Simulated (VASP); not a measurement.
A calculation with VASP 6.6.1 of LuC2 (ASE script, structure typed inline):

File run.py:

```python
from ase import Atoms
from ase.calculators.vasp import Vasp
from ase.dft.bandgap import bandgap

atoms = Atoms(
    ['Lu', 'C', 'C'],
    cell=[[-1.7780461642, 2.3367538595, 2.431506], [1.7780461642, -2.3367538595, 2.431506], [1.7780461642, 2.3367538595, -2.431506]],
    scaled_positions=[[0.0, 0.0, 0.0], [0.359785, 0.5, 0.859785], [0.640215, 0.5, 0.140215]],
    pbc=True,
)
calc = Vasp(
    directory='calc',
    xc='rpbe',
    pp='PBE',
    setups={'base': 'minimal', 'Lu': '_3'},
    prec='Accurate',
    encut=600,
    ediff=1e-06,
    ismear=0,
    sigma=0.05,
    lreal=False,
    lasph=True,
    nelm=60,
    algo='Normal',
    isif=2,
    lwave=False,
    lcharg=True,
    lelf=True,
    lvhar=True,
    kpts=[9, 9, 9],
    gamma=True,
)
atoms.calc = calc

print('energy (eV):', atoms.get_potential_energy())
print('free energy (eV):', atoms.get_potential_energy(force_consistent=True))
print('forces (eV/A):')
print(atoms.get_forces())
print('stress (eV/A^3, Voigt):', atoms.get_stress())
print('Fermi level (eV):', calc.get_fermi_level())
gap, top, bottom = bandgap(calc)
print('band gap (eV):', gap, 'from (spin, k, band)', top, 'to', bottom)
```

Potentials or basis: VASP PAW PBE potentials, release 64 (Lu_3, C), 4f in core.

Run with:

```bash
$ python run.py
```

The cell comes from a database or a generator and needn't be the stable form of this composition.

Problem. Write the same calculation in another form: native input, structure from a POSCAR.

Solution. As run:

The input INCAR:

```
SYSTEM = LuC2
PREC = Accurate
ENCUT = 600
EDIFF = 1E-7
ISMEAR = 0
SIGMA = 0.05
LREAL = .False.
LASPH = .True.
NELM = 60
ALGO = Normal
ISIF = 2
LWAVE = .False.
LCHARG = .True.
GGA = RP
LELF = .True.
LVHAR = .True.
```

File KPOINTS:

```
Automatic mesh
0
Gamma
  9 9 9
  0 0 0
```

Contents of POSCAR:

```
LuC2
1.0
   -1.7780461642      2.3367538595      2.4315060000
    1.7780461642     -2.3367538595      2.4315060000
    1.7780461642      2.3367538595     -2.4315060000
Lu C
1 2
Direct
    0.0000000000      0.0000000000      0.0000000000
    0.3597850000      0.5000000000      0.8597850000
    0.6402150000      0.5000000000      0.1402150000
```

Potentials or basis: VASP PAW PBE potentials, release 64 (Lu_3, C), 4f in core.

Run with:

```bash
$ cat potpaw_PBE.64/Lu_3/POTCAR potpaw_PBE.64/C/POTCAR > POTCAR
$ mpirun -np 1 vasp_std > vasp.out
```

Both were run:

|  | ASE script, structure typed inline | native input, structure from a POSCAR |
| --- | --- | --- |
| Pressure | 2.9 GPa | 2.9 GPa |
| Largest force | 0.044 eV/Å | 0.041 eV/Å |
| Band gap on the k mesh | none (metal or under the smearing width) | none (metal or under the smearing width) |

Keys that steer only the numerical path or the files written may differ.

Caveat: the PAW data sets were made with another functional, which shifts forces and pressure a little.

Cost: two timed runs behind this (RPBE single point; inputs of 3 atoms) took 50 s of wall time each, on one MPI rank of Intel Xeon Platinum 8488C (Sapphire Rapids). The hosts were shared, so the times are rough.
